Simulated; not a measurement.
## TlBiTe2 under changes of volume

One of the cells (34.186 Å³/atom); the others are scaled copies at fixed shape and fractional positions:

```
Bi Tl Te
1.0
     2.26333    1.30673    7.70588
    -2.26333    1.30673    7.70588
     0.00000   -2.61347    7.70588
Bi Tl Te
1 1 2
Direct
  0.50000 0.50000 0.50000
  0.00000 0.00000 0.00000
  0.25000 0.25000 0.25000
  0.75000 0.75000 0.75000
```

* Program: an electronic-structure code
* Functional: PBEsol
* Potentials or basis: all-electron LAPW, scalar-relativistic
* Cutoff: 163 eV (chosen from the basis error)
* Basis error allowed: 0.002 eV/atom
* k mesh: 7 × 7 × 7
* Occupations: fermi-dirac, width 0.05 eV
* Spin: no spin polarisation

```csv
volume (Å³/atom),energy over the lowest point (meV/atom),pressure (GPa),gap on the mesh (eV),largest force (eV/Å)
32.135,?,?,?,?
32.819,0.00,-0.1,0.17,0.710
33.502,2.19,-0.9,0.22,0.756
34.186,7.95,-1.7,0.27,0.798
34.870,16.88,-2.4,0.31,0.836
35.553,28.62,-3.1,0.36,0.871
36.237,42.80,-3.6,0.39,0.904
```

Q: What does the run at 32.135 Å³/atom give?

A: Energy over the lowest point 1.82 meV/atom; pressure 0.9 GPa; gap on the mesh 0.11 eV; largest force 0.659 eV/Å.

Worked out: A Birch-Murnaghan fit of order 3 (a polynomial in V^(-2/3)) to the other rows has its minimum at 32.78 Å³/atom, just outside them, with B0 = V·E''(V) = 46 GPa and B' = 5.0 at fixed shape and positions, which overstates the stiffness. It gives 1.88 meV/atom at 32.135 Å³/atom, against the run's 1.82, and -dE/dV = 1.0 GPa, against 0.9. A straight line through the other rows of the gap, of slope 2.25 eV per unit of ln V, extrapolates to 0.13 eV, against the run's 0.11.

Energies are extrapolated to zero smearing.

Caveats: spin-orbit coupling is left out, which as a rule narrows the gap of such compounds by several tenths of an eV; an odd mesh through Γ misses points on the zone boundary, where band edges often lie; the cell's inner coordinates are idealised or old, which leaves forces on the atoms.

Timing: 7 timed runs behind this (PBEsol single point; inputs of 4 atoms) took 33 to 44 s of wall time each (median 35 s), on 2 threads of Arm Neoverse V1. Launch command: `dft run input.yaml --threads 2 --pin off --max-ram 6144MiB --backend cpu --events-out ev --progress --plain --runs-dir out`. The hosts were shared with other jobs. The program was a development build.
